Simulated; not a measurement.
The system is SbAs.

```xyz
2
Lattice="2.0128 1.1621 3.6123 -2.0128 1.1621 3.6123 0.0000 -2.3241 3.6123" Properties=species:S:1:pos:R:3 pbc="T T T"
Sb    0.0000    0.0000    5.4185
As    0.0000    0.0000    0.0000
```

Measurements of this composition are mostly on another form, of space group No. 160.

Base run:

- Program: an electronic-structure code
- Functional: PBE
- Potentials or basis: built-in PAW
- Cutoff: 420 eV (not typed: the program's choice for these potentials)
- k mesh: 8 × 8 × 8
- Occupations: gaussian, width 0.1 eV
- Spin: no spin polarisation

Its results: band gap on the k mesh none (metal or under the smearing width); pressure -1.2 GPa.

Q: The run is repeated on the same cell with these changes: functional from PBE to PBEsol. What comes out?

A: Band gap on the k mesh none (metal or under the smearing width); pressure -4.2 GPa.

PBEsol binds more tightly than PBE, so the same cell stands under less pressure.

Caveats: the PAW data sets come from PBE, with cores solved anew for the run's functional, which leaves a small shift of forces and pressure (some runs).

Wall times with 2 atoms in the input: PBE single point, 4.1 s; PBEsol single point, 5.3 s. They ran on one thread of Intel Xeon at 2.3 GHz. Each time covers all that its run computed. The hosts were shared, so the times are rough. The program was a development build.
